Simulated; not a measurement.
## Relaxing an invented TeRh structure

Method: DFT PBE, scalar-relativistic, plane waves, PAW. Cutoff 420 eV, Gaussian smearing, Γ-centred meshes. Cell and atoms relax first on a coarse mesh, the cell is then made exact in the group found at 0.06 to 0.08 Å, and last on a converged mesh; the steps can't lower the symmetry of their start. No spin polarisation.

Recipe of this trial structure of TeRh: species swapped into a database cell of InSb (F-43m, No. 216), with Rh on the In sites and Te on the Sb sites. Lengths were set from tabulated atomic sizes, so they are only a guess.

```cif
data_structure
_symmetry_space_group_name_H-M 'F-43m'
_symmetry_Int_Tables_number 216
_cell_length_a 6.3217
_cell_length_b 6.3217
_cell_length_c 6.3217
_cell_angle_alpha 90.000
_cell_angle_beta 90.000
_cell_angle_gamma 90.000
_cell_volume 252.64
loop_
_atom_site_label
_atom_site_type_symbol
_atom_site_symmetry_multiplicity
_atom_site_Wyckoff_symbol
_atom_site_fract_x
_atom_site_fract_y
_atom_site_fract_z
_atom_site_occupancy
Te1 Te 4 d 0.25000 0.25000 0.75000 1
Rh1 Rh 4 a 0.00000 0.00000 0.00000 1
```

Formation energies are uncorrected and refer to the elements' standard structures at the same level.

Problem. What does it relax into?

Solution. The symmetry stays F-43m (No. 216). The end has the zinc blende type. The volume per atom shrinks by 17.9 %, from 31.6 to 25.9 Å³. The shortest distance goes from 2.74 Å (Te–Rh) to 2.56 Å (Te–Rh). Conventional cell: a = 5.919 Å. Around Te lie 4 Rh at 2.56 Å; Rh is surrounded by 4 Te at 2.56 Å.

Space group F-43m (No. 216). a = 5.919 Å, b = 5.919 Å, c = 5.919 Å, α = 90.00°, β = 90.00°, γ = 90.00°
```tsv
atom	site	symmetry	x	y	z
Te	4d	-43m	0.2500	0.2500	0.7500
Rh	4a	-43m	0.0000	0.0000	0.0000
```

Problem. Give its energy and gap.

Solution.

| Property | Result |
| --- | --- |
| Formation energy | −0.05 eV/atom |
| Gap on the 14×14×14 mesh of the 2-atom cell | 0 eV (a metal) |

The last run used Gaussian smearing of 0.10 eV. These runs have no spin–orbit coupling, which can matter for Te. The reference form of Te is held partly by dispersion forces, which this level lacks. Symmetry constrained the relaxation, so the result can be a saddle point. Another cell of the same search, in P4/nmm, lies 227 meV/atom lower, so this cell isn't the stable form at this level. A cell as deposited in COD, relaxed alike (P6_3/mmc), lies 10 meV/atom below the lowest cell that the search refined.

Wall-clock times, where recorded: PBE single point (2 atoms), 11 s; PBE cell relaxation (4 runs, 2 to 4 atoms), 12 to 86 s each. They ran on one thread of Intel Xeon at 2.7 GHz. Launch command: `dft run input.yaml --threads 1 --pin off --max-ram 2560MiB --backend cpu --events-out ev --progress --plain --runs-dir out`. Each time covers all that its run computed. The hosts were shared, so the times are rough. The program was a development build.
